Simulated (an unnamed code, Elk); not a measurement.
Do Elk and the unnamed code agree on RbAu (Pm-3m)?

```xyz
2
Lattice="4.0980 0.0000 0.0000 0.0000 4.0980 0.0000 0.0000 0.0000 4.0980" Properties=species:S:1:pos:R:3 pbc="T T T"
Rb    2.0490    2.0490    2.0490
Au    0.0000    0.0000    0.0000
```

Cell and positions are as listed in the database, not relaxed. Both programs use LDA, scalar-relativistic bands, a 8×8×8 mesh for the density and a 12×12×12 mesh for the levels. Elk 11.2.3 with local patches: APW+lo, RKmax 7.5, extra and conduction local orbitals on the fine mesh. The unnamed code: LAPW with a basis error target of 1 meV/atom.

Task: Elk gives a gap of 0.154 eV and a least direct gap of 1.615 eV on the mesh. What does the unnamed code give?

Result: 0.141 and 1.601 eV: differences of -13 and -14 meV.

Task: How do the interband spectra along x compare, as means of ε₂ over windows of 3 eV (independent particles; Gaussian lines of σ = 0.15 eV in the unnamed code, Lorentzian lines of half width 0.14 eV in Elk)?

Result: 

```csv
window (eV),Elk,unnamed code,unnamed code/Elk
3 to 6,5.33,5.60,1.05
6 to 9,1.77,1.77,1.00
9 to 12,0.61,0.55,0.89
12 to 15,1.24,1.25,1.00
15 to 18,1.54,1.56,1.02
18 to 21,1.56,1.60,1.02
21 to 24,1.02,1.04,1.01
```

Lorentzian tails move some weight between windows, most of all next to a gap or a strong peak.

No band mass at Γ could be compared: the edges lie elsewhere.

Limits of these numbers: no spin-orbit coupling on heavy atoms; semilocal gaps are low, and what follows the gap (onsets, screening, light masses) shifts with it; filled d bands lie too high at this level, so their transitions start too early; the gap is tiny at this level, and band order or a closed gap can change these values.

Run times (inputs of 2 atoms), wall time on one thread of Arm Neoverse V1 or Intel Xeon 6975P-C (Granite Rapids): LDA band structure in the unnamed code, 73 s. The hosts were shared, so the times are rough. The unnamed code was a development build.
